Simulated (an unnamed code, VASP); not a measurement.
# BaNiS2: VASP beside the unnamed code, part 2 of 2

Wanted: the spread between two codes on one cell, functional and k mesh. The structure shown comes from an earlier run, which isn't shown and may have moved the atoms alone.

VASP 6.6.1 and the unnamed code.

So far: The starting structure; the unnamed code: elastic constants, LDA.

## 3. VASP: elastic constants, LDA

Level of this step: LDA, no spin polarisation; plane waves and PAW (Ba_sv, Ni, S) (VASP).

The same cell, functional (in two slightly different forms), mesh and smearing now go to VASP, with its own data sets.

Lines of VASP's logs that name or quote its potential files are left out.

File INCAR:

```
SYSTEM = BaNiS2
PREC = Accurate
ENCUT = 600
EDIFF = 1E-08
NELM = 120
ISMEAR = 0
SIGMA = 0.05
LREAL = .FALSE.
ALGO = Normal
GGA = PW92
NBANDS = 40
LASPH = .TRUE.
LORBIT = 11
LWAVE = .FALSE.
LCHARG = .FALSE.
ISIF = 3
IBRION = 6
NFREE = 2
POTIM = 0.015
NSW = 1
GGA_COMPAT = .FALSE.
KPAR = 2
```

File POSCAR:

```
BaNiS2
1.0
    4.2950214525      0.0000000000      0.0000000000
    0.0000000000      4.2950214525      0.0000000000
    0.0000000000      0.0000000000      8.6574206016
Ba Ni S
2 2 4
Direct
    0.5000000000      0.0000000000      0.7995137796
    0.0000000000      0.5000000000      0.2004862204
    0.5000000000      0.0000000000      0.4121360778
    0.0000000000      0.5000000000      0.5878639222
    0.0000000000      0.0000000000      0.5000000000
    0.5000000000      0.5000000000      0.5000000000
    0.5000000000      0.0000000000      0.1537930470
    0.0000000000      0.5000000000      0.8462069530
```

File KPOINTS:

```
Automatic mesh
0
Gamma
6 6 4
0 0 0
```

Potentials, in the order of the species: Ba_sv, Ni and S (LDA family, release 64).

On the command line:

```
$ mpirun -np 2 vasp_std
```

Numbers of over 12 decimals in the logs are rounded to 6 here.

Output:

```text
[banner, memory and clock lines left out]
running    2 mpi-ranks, on    1 nodes
 distrk:  each k-point on    1 cores,    2 groups
 distr:  one band on    1 cores,    1 groups

 POSCAR found type information on POSCAR BaNiS
 POSCAR found :  3 types and       8 ions
|                                                                             |
|               ----> ADVICE to this user running VASP <----                  |
|                                                                             |
|     You enforced a specific xc type in the INCAR file but a different       |
|     [... a line on the potential file left out ...]
|     I HOPE YOU KNOW WHAT YOU ARE DOING!                                     |
|                                                                             |

 LDA part: xc-table for (Slater(with rela. corr.)+PW92), standard interpolation
 POSCAR, INCAR and KPOINTS ok, starting setup
 FFT: planning ... GRIDC
 FFT: planning ... GRID_SOFT
 FFT: planning ... GRID
 WAVECAR not read
 entering main loop
       N       E                     dE             d eps       ncg     rms          rms(c)
DAV:   1     0.612338658598E+03    0.61234E+03   -0.30163E+04  2400   0.177E+03
DAV:   2     0.327628077001E+02   -0.57958E+03   -0.55180E+03  2488   0.402E+02
DAV:   3    -0.470155922778E+02   -0.79778E+02   -0.76401E+02  3440   0.157E+02
DAV:   4    -0.517553768448E+02   -0.47398E+01   -0.47004E+01  3304   0.355E+01
DAV:   5    -0.520468107376E+02   -0.29143E+00   -0.29115E+00  3912   0.807E+00    0.259E+01
DAV:   6    -0.639028722135E+02   -0.11856E+02   -0.14073E+02  3192   0.150E+02    0.489E+01
DAV:   7    -0.484646703706E+02    0.15438E+02   -0.32831E+01  3128   0.863E+01    0.170E+01
DAV:   8    -0.467594477321E+02    0.17052E+01   -0.19045E+01  3640   0.604E+01    0.782E+00
DAV:   9    -0.467887828332E+02   -0.29335E-01   -0.34109E+00  3384   0.137E+01    0.281E+00
DAV:  10    -0.467456288161E+02    0.43154E-01   -0.19453E-01  3584   0.264E+00    0.154E+00
DAV:  11    -0.467345656855E+02    0.11063E-01   -0.51655E-02  3576   0.189E+00    0.405E-01
DAV:  12    -0.467347487722E+02   -0.18309E-03   -0.60068E-03  2960   0.490E-01    0.203E-01
DAV:  13    -0.467347505749E+02   -0.18027E-05   -0.97626E-04  2976   0.150E-01    0.708E-02
DAV:  14    -0.467347409195E+02    0.96554E-05   -0.94645E-05  3592   0.710E-02    0.200E-02
DAV:  15    -0.467347418306E+02   -0.91107E-06   -0.18751E-05  3160   0.267E-02    0.159E-02
DAV:  16    -0.467347416177E+02    0.21287E-06   -0.42194E-06  3576   0.146E-02    0.440E-03
DAV:  17    -0.467347415874E+02    0.30313E-07   -0.50961E-07  3464   0.501E-03    0.253E-03
DAV:  18    -0.467347415788E+02    0.86093E-08   -0.81599E-08  3472   0.135E-03
   1 F= -.46734742E+02 E0= -.46731525E+02  d E =-.643375E-02
[... from here on, the cycles between the ionic steps are left out ...]
   2 F= -.46734919E+02 E0= -.46731995E+02  d E =-.584782E-02
  23 F= -.46733928E+02 E0= -.46730712E+02  d E =-.643298E-02
  24 F= -.46734183E+02 E0= -.46731007E+02  d E =-.635172E-02
  25 F= -.46734183E+02 E0= -.46731007E+02  d E =-.635166E-02
  26 F= -.46734256E+02 E0= -.46731040E+02  d E =-.643321E-02
  27 F= -.46734256E+02 E0= -.46731040E+02  d E =-.643326E-02
  28 F= -.46733980E+02 E0= -.46730728E+02  d E =-.650433E-02
 Finite differences progress:
  Degree of freedom:  14/ 14
  Displacement:        1/  2
  Total:              27/ 28
 bond charge predicted
       N       E                     dE             d eps       ncg     rms          rms(c)
DAV:   1    -0.467292501999E+02    0.47299E-02   -0.96273E-01  2432   0.298E+00    0.507E-01
DAV:   2    -0.467351288981E+02   -0.58787E-02   -0.59167E-02  3200   0.188E+00    0.555E-01
DAV:   3    -0.467383157499E+02   -0.31869E-02   -0.37718E-02  3496   0.295E+00    0.945E-01
DAV:   4    -0.467339697448E+02    0.43460E-02   -0.13358E-02  3504   0.210E+00    0.219E-01
DAV:   5    -0.467335099767E+02    0.45977E-03   -0.11785E-03  3704   0.494E-01    0.123E-01
DAV:   6    -0.467334383637E+02    0.71613E-04   -0.77373E-04  3608   0.204E-01    0.636E-02
DAV:   7    -0.467334279155E+02    0.10448E-04   -0.89506E-05  3024   0.831E-02    0.243E-02
DAV:   8    -0.467334270356E+02    0.87990E-06   -0.71749E-06  3424   0.214E-02    0.107E-02
DAV:   9    -0.467334269301E+02    0.10544E-06   -0.11010E-06  3496   0.105E-02    0.504E-03
DAV:  10    -0.467334269144E+02    0.15692E-07   -0.22206E-07  3584   0.447E-03    0.352E-03
DAV:  11    -0.467334269111E+02    0.33515E-08   -0.22495E-08  2184   0.171E-03
  29 F= -.46733427E+02 E0= -.46730243E+02  d E =-.636697E-02
 Finite differences progress:
  Degree of freedom:  14/ 14
  Displacement:        2/  2
  Total:              28/ 28
```

Parts of OUTCAR (step 3):

```text
ion  position               nearest neighbor table
   1  0.500  0.000  0.800-   8 3.06   8 3.06   8 3.06   8 3.06   7 3.07   3 3.35   5 3.37   5 3.37
                             6 3.37   6 3.37   4 3.55   4 3.55   4 3.55   4 3.55   2 4.61   2 4.61
   2  0.000  0.500  0.200-   7 3.06   7 3.06   7 3.06   7 3.06   8 3.07   4 3.35   5 3.37   6 3.37
                             6 3.37   5 3.37   3 3.55   3 3.55   3 3.55   3 3.55   1 4.61   1 4.61
   3  0.500  0.000  0.412-   7 2.24   6 2.28   5 2.28   6 2.28   5 2.28   1 3.35   2 3.55   2 3.55
                             2 3.55   2 3.55
   4  0.000  0.500  0.588-   8 2.24   6 2.28   5 2.28   5 2.28   6 2.28   2 3.35   1 3.55   1 3.55
                             1 3.55   1 3.55
   5  0.000  0.000  0.500-   3 2.28   4 2.28   4 2.28   3 2.28   2 3.37   1 3.37   1 3.37   2 3.37

  LATTYP: Found a simple tetragonal cell.
 ALAT       =     4.2950214525
 C/A-ratio  =     2.0156873947

 Subroutine GETGRP returns: Found 16 space group operations
 (whereof  8 operations were pure point group operations)

The static configuration has the point symmetry D_2d.
 The point group associated with its full space group is D_4h.

 Found     30 irreducible k-points:

   k-points           NKPTS =     30   k-points in BZ     NKDIM =     30   number of bands    NBANDS=     40

   dimension x,y,z NGX =    36 NGY =   36 NGZ =   70
   dimension x,y,z NGXF=    72 NGYF=   72 NGZF=  140

   ENCUT  =  600.0 eV  44.10 Ry    6.64 a.u.   8.58  8.58 17.29*2*pi/ulx,y,z

   NELECT =      64.0000    total number of electrons

 k-points in reciprocal lattice and weights: Automatic mesh
   0.00000000  0.00000000  0.00000000       0.007
   0.16666667  0.00000000  0.00000000       0.028
   0.33333333  0.00000000  0.00000000       0.028
   0.50000000  0.00000000  0.00000000       0.014
   0.16666667  0.16666667  0.00000000       0.028
   0.33333333  0.16666667  0.00000000       0.056
   0.50000000  0.16666667  0.00000000       0.028
   0.33333333  0.33333333  0.00000000       0.028
   0.50000000  0.33333333  0.00000000       0.028
[...]
0.50000000  0.33333333  0.50000000       0.028
   0.50000000  0.50000000  0.50000000       0.007

 average (electrostatic) potential at core
       1 -32.7972       2 -32.8077       3 -86.2748       4 -86.2868       5 -87.6503
       6 -87.6503       7 -85.8391       8 -85.8439

 E-fermi :   5.1043

 k-point     1 :       0.0000    0.0000    0.0000
  band No.  band energies     occupation
    ...
     27       3.7286      2.00000
     28       4.0835      2.00000
     29       4.3575      2.00000
     30       4.3575      2.00000
     31       4.8047      2.00000
     32       5.3179      0.00000
     33       5.3179      0.00000
     34       5.8586      0.00000
     35       6.3488      0.00000
     36       6.4625      0.00000
    ...

 k-point     2 :       0.1667    0.0000    0.0000
  band No.  band energies     occupation
    ...
     27       3.6347      2.00000
     28       3.9838      2.00000
     29       4.2821      2.00000
     30       4.3622      2.00000
     31       4.4345      2.00000
     32       5.1818      0.02854
     33       5.3017      0.00000
     34       5.6870      0.00000
     35       6.9763      0.00000
     36       7.0919      0.00000
    ...

 k-point     3 :       0.3333    0.0000    0.0000
  band No.  band energies     occupation
    ...
     28       3.6965      2.00000
     29       3.9449      2.00000
     30       4.1981      2.00000
     31       4.4745      2.00000
     32       4.9433      1.99999
     33       5.1837      0.02474
     34       5.3181      0.00000
     35       8.2976      0.00000
     36       8.5831      0.00000
     37       9.1733      0.00000
    ...

   1 f  =    9.709063 THz    61.003842 2PiTHz  323.859481 cm-1    40.153440 meV
             X         Y         Z           dx          dy          dz
      2.147511  0.000000  6.921727     0.000000   -0.000000   -0.005119
      0.000000  2.147511  1.735694     0.000000    0.000000    0.005119
      2.147511  0.000000  3.568035    -0.000000   -0.000000    0.373417
      0.000000  2.147511  5.089385     0.000000    0.000000   -0.373417
      0.000000  0.000000  4.328710     0.000000   -0.000000    0.000000
      2.147511  2.147511  4.328710    -0.000000    0.000000    0.000000
      2.147511  0.000000  1.331451     0.000000   -0.000000   -0.600445
      0.000000  2.147511  7.325970    -0.000000    0.000000    0.600445

   2 f  =    9.298385 THz    58.423475 2PiTHz  310.160733 cm-1    38.455012 meV
             X         Y         Z           dx          dy          dz
      2.147511  0.000000  6.921727    -0.002633   -0.024082    0.000000
      0.000000  2.147511  1.735694     0.002633    0.024082   -0.000000
      2.147511  0.000000  3.568035    -0.028914   -0.264493    0.000000
      0.000000  2.147511  5.089385     0.028914    0.264493    0.000000
      0.000000  0.000000  4.328710     0.070872   -0.648311   -0.000000
      2.147511  2.147511  4.328710    -0.070872    0.648311    0.000000
      2.147511  0.000000  1.331451    -0.006233   -0.057021    0.000000
      0.000000  2.147511  7.325970     0.006233    0.057021   -0.000000

   3 f  =    9.298385 THz    58.423475 2PiTHz  310.160733 cm-1    38.455012 meV
             X         Y         Z           dx          dy          dz
      2.147511  0.000000  6.921727     0.024082   -0.002633    0.000000
      0.000000  2.147511  1.735694    -0.024082    0.002633   -0.000000
      2.147511  0.000000  3.568035     0.264493   -0.028914   -0.000000
      0.000000  2.147511  5.089385    -0.264493    0.028914   -0.000000
      0.000000  0.000000  4.328710    -0.648311   -0.070872    0.000000
      2.147511  2.147511  4.328710     0.648311    0.070872    0.000000
      2.147511  0.000000  1.331451     0.057021   -0.006233   -0.000000
      0.000000  2.147511  7.325970    -0.057021    0.006233   -0.000000

   4 f  =    9.055560 THz    56.897763 2PiTHz  302.060976 cm-1    37.450771 meV
             X         Y         Z           dx          dy          dz
      2.147511  0.000000  6.921727     0.000000   -0.000000    0.038721
      0.000000  2.147511  1.735694     0.000000   -0.000000    0.038721
      2.147511  0.000000  3.568035     0.000000    0.000000    0.458396
      0.000000  2.147511  5.089385    -0.000000   -0.000000    0.458396
      0.000000  0.000000  4.328710    -0.000000    0.000000   -0.202822
      2.147511  2.147511  4.328710     0.000000   -0.000000   -0.202822
      2.147511  0.000000  1.331451     0.000000    0.000000   -0.497229
      0.000000  2.147511  7.325970    -0.000000    0.000000   -0.497229

   5 f  =    8.822083 THz    55.430779 2PiTHz  294.272997 cm-1    36.485185 meV
             X         Y         Z           dx          dy          dz
      2.147511  0.000000  6.921727    -0.000000   -0.000000   -0.006644
      0.000000  2.147511  1.735694     0.000000   -0.000000   -0.006644
      2.147511  0.000000  3.568035     0.000000    0.000000    0.156336
      0.000000  2.147511  5.089385    -0.000000   -0.000000    0.156336
      0.000000  0.000000  4.328710    -0.000000    0.000000   -0.576294
      2.147511  2.147511  4.328710     0.000000   -0.000000   -0.576294
      2.147511  0.000000  1.331451     0.000000    0.000000    0.378683
      0.000000  2.147511  7.325970     0.000000    0.000000    0.378683

   6 f  =    7.115738 THz    44.709503 2PiTHz  237.355482 cm-1    29.428316 meV
             X         Y         Z           dx          dy          dz
      2.147511  0.000000  6.921727    -0.016414    0.006537    0.000000
      0.000000  2.147511  1.735694    -0.016414    0.006537   -0.000000
      2.147511  0.000000  3.568035     0.387386   -0.154275    0.000000
      0.000000  2.147511  5.089385     0.387386   -0.154275   -0.000000
      0.000000  0.000000  4.328710    -0.528834    0.210607   -0.000000
      2.147511  2.147511  4.328710    -0.528834    0.210607    0.000000
      2.147511  0.000000  1.331451     0.039403   -0.015692    0.000000
      0.000000  2.147511  7.325970     0.039403   -0.015692   -0.000000

   7 f  =    7.115738 THz    44.709503 2PiTHz  237.355482 cm-1    29.428316 meV
             X         Y         Z           dx          dy          dz
      2.147511  0.000000  6.921727    -0.006537   -0.016414   -0.000000
      0.000000  2.147511  1.735694    -0.006537   -0.016414   -0.000000
      2.147511  0.000000  3.568035     0.154275    0.387386   -0.000000
      0.000000  2.147511  5.089385     0.154275    0.387386   -0.000000
      0.000000  0.000000  4.328710    -0.210607   -0.528834    0.000000
      2.147511  2.147511  4.328710    -0.210607   -0.528834   -0.000000
      2.147511  0.000000  1.331451     0.015692    0.039403    0.000000
      0.000000  2.147511  7.325970     0.015692    0.039403   -0.000000

   8 f  =    6.249423 THz    39.266280 2PiTHz  208.458298 cm-1    25.845523 meV
             X         Y         Z           dx          dy          dz
      2.147511  0.000000  6.921727    -0.172605   -0.199108   -0.000000
      0.000000  2.147511  1.735694     0.172605    0.199108    0.000000
      2.147511  0.000000  3.568035     0.061653    0.071120    0.000000
      0.000000  2.147511  5.089385    -0.061653   -0.071120   -0.000000
      0.000000  0.000000  4.328710    -0.018635    0.021496   -0.000000
      2.147511  2.147511  4.328710     0.018635   -0.021496    0.000000
      2.147511  0.000000  1.331451    -0.424958   -0.490210    0.000000
      0.000000  2.147511  7.325970     0.424958    0.490210   -0.000000

   9 f  =    6.249423 THz    39.266280 2PiTHz  208.458298 cm-1    25.845523 meV
             X         Y         Z           dx          dy          dz
      2.147511  0.000000  6.921727     0.199108   -0.172605   -0.000000
      0.000000  2.147511  1.735694    -0.199108    0.172605    0.000000
      2.147511  0.000000  3.568035    -0.071120    0.061653   -0.000000
      0.000000  2.147511  5.089385     0.071120   -0.061653   -0.000000
      0.000000  0.000000  4.328710     0.021496    0.018635    0.000000
      2.147511  2.147511  4.328710    -0.021496   -0.018635   -0.000000
      2.147511  0.000000  1.331451     0.490210   -0.424958    0.000000
      0.000000  2.147511  7.325970    -0.490210    0.424958   -0.000000

  10 f  =    6.157260 THz    38.687205 2PiTHz  205.384082 cm-1    25.464369 meV
             X         Y         Z           dx          dy          dz
      2.147511  0.000000  6.921727    -0.280451    0.054521    0.000000
      0.000000  2.147511  1.735694    -0.280451    0.054521   -0.000000
      2.147511  0.000000  3.568035    -0.052011    0.010111    0.000000
      0.000000  2.147511  5.089385    -0.052011    0.010111   -0.000000
      0.000000  0.000000  4.328710     0.017736   -0.003448    0.000000
      2.147511  2.147511  4.328710     0.017736   -0.003448    0.000000
      2.147511  0.000000  1.331451     0.632549   -0.122972    0.000000
      0.000000  2.147511  7.325970     0.632549   -0.122972   -0.000000

  11 f  =    6.157260 THz    38.687205 2PiTHz  205.384082 cm-1    25.464369 meV
             X         Y         Z           dx          dy          dz
      2.147511  0.000000  6.921727     0.054521    0.280451   -0.000000
      0.000000  2.147511  1.735694     0.054521    0.280451   -0.000000
      2.147511  0.000000  3.568035     0.010111    0.052011   -0.000000
      0.000000  2.147511  5.089385     0.010111    0.052011    0.000000
    [... 145 further lines ...]
      2.147511  0.000000  1.331451    -0.173010    0.178747    0.000000
      0.000000  2.147511  7.325970    -0.173010    0.178747    0.000000

 ELASTIC MODULI CONTR FROM IONIC RELAXATION (kBar)
 Direction    XX          YY          ZZ          XY          YZ          ZX
 --------------------------------------------------------------------------------
 XX        -693.9257    505.1405    -83.7954      0.0000      0.0000      0.0000
 YY         505.1405   -693.9257    -83.7954      0.0000     -0.0000     -0.0000
 ZZ         -83.7954    -83.7954   -171.1315      0.0000     -0.0000     -0.0000
 XY           0.0000      0.0000      0.0000      0.0000      0.0000      0.0000
 YZ           0.0000     -0.0000     -0.0000      0.0000    -87.9058      0.0000
 ZX           0.0000     -0.0000     -0.0000      0.0000      0.0000    -87.9059
 --------------------------------------------------------------------------------

 TOTAL ELASTIC MODULI (kBar)
 Direction    XX          YY          ZZ          XY          YZ          ZX
 --------------------------------------------------------------------------------
 XX         719.6693   1563.0450    297.2940      0.0000      0.0000      0.0000
 YY        1563.0450    719.6693    297.2940      0.0000     -0.0000     -0.0000
 ZZ         297.2940    297.2940   1514.5359      0.0000     -0.0000     -0.0000
 XY           0.0000      0.0000      0.0000    693.8583      0.0000      0.0000
 YZ           0.0000     -0.0000     -0.0000      0.0000    227.0760      0.0000
 ZX           0.0000     -0.0000     -0.0000      0.0000      0.0000    227.0760
 --------------------------------------------------------------------------------

 total charge
# of ion       s       p       d       tot
------------------------------------------
    1        2.010   5.603   0.371   7.985
    2        2.010   5.603   0.371   7.985
    3        0.451   0.547   8.427   9.425
    4        0.451   0.547   8.427   9.425
    5        1.347   2.315   0.000   3.662
    6        1.347   2.315   0.000   3.662
    7        1.325   2.432   0.000   3.758
    8        1.325   2.432   0.000   3.758
--------------------------------------------------
tot         10.268  21.795  17.597  49.659

[... 1 further part left out ...]
```

CONTCAR:

```
BaNiS2
   1.00000000000000
     4.2950214525000003    0.0000000000000000    0.0000000000000000
     0.0000000000000000    4.2950214525000003    0.0000000000000000
     0.0000000000000000    0.0000000000000000    8.6574206016000002
  Ba              Ni              S
     2     2     4
Direct
     0.5000000000000000    0.0000000000000000    0.7995137795999980
     0.0000000000000000    0.5000000000000000    0.2004862204000020
     0.5000000000000000    0.0000000000000000    0.4121360777999996
     0.0000000000000000    0.5000000000000000    0.5878639222000004
     0.0000000000000000    0.0000000000000000    0.5000000000000000
     0.5000000000000000    0.5000000000000000    0.5000000000000000
     0.4999999999999999    0.0000000000000000    0.1520604293197152
     0.0000000000000000    0.5000000000000000    0.8462069529999994
```

Harder data sets than Ba_sv exist (the GW ones), and pressures, volumes and forces can shift noticeably with them.

Levels, forces or a CONTCAR printed for this step are those of its last displaced cell, not of the structure at rest.

## 4. Side by side

Known differences besides the potentials themselves: the data sets hold 80 valence electrons in the unnamed code (on its default PAW (the set named soft_2) files) and 64 in VASP; the cutoff is 420 eV in the unnamed code and 600 eV in VASP; VASP's log shows a relativistic correction to its local exchange, the unnamed code's none; VASP takes each elastic constant from one size of strain, the unnamed code from those that its log lists. Total energies have different zeros and are not compared.

Both answers:

```
 quantity  unnamed  VASP  difference
C11 (GPa)    59.9   72.0    -16.74 %
C22 (GPa)    59.9   72.0    -16.74 %
C33 (GPa)   143.0  151.4     -5.58 %
C12 (GPa)   162.2  156.3     +3.76 %
C13 (GPa)    27.6   29.7     -7.10 %
C23 (GPa)    27.6   29.7     -7.10 %
C44 (GPa)    22.8   22.7     +0.61 %
C55 (GPa)    22.8   22.7     +0.61 %
C66 (GPa)    65.8   69.4     -5.13 %
```

## 5. Outcome

```yaml
difference_in_c11_elastic_constants_lda: -17 %
```

**Reading.** The difference in C11 is -17 % (elastic constants, LDA), beyond the 5 % picked in this series as the mark of a large difference. The data sets hold unlike numbers of valence electrons (80 in the unnamed code and 64 in VASP), so part of the differences may come from the potentials. What causes the difference of the elastic constants, LDA pair stays open here. Such differences can come from data sets, numerical settings and the points named under the comparisons, not from the functional's error against experiment.

[Lines on the potential files, build, host, timing and source positions are cut from VASP's logs without a mark.]

[Logs are printed without paths, hosts, clocks, repeated set-up lines and the standing remarks that a program may print on its own settings, such as how far it seeks lower states.]

[Hosts, paths, dates, database ids (printed as entryN), source tags and the programs' standing remarks are cut or masked in the printed files.]

[VASP runs that did not converge can be left out without a line of their own.]
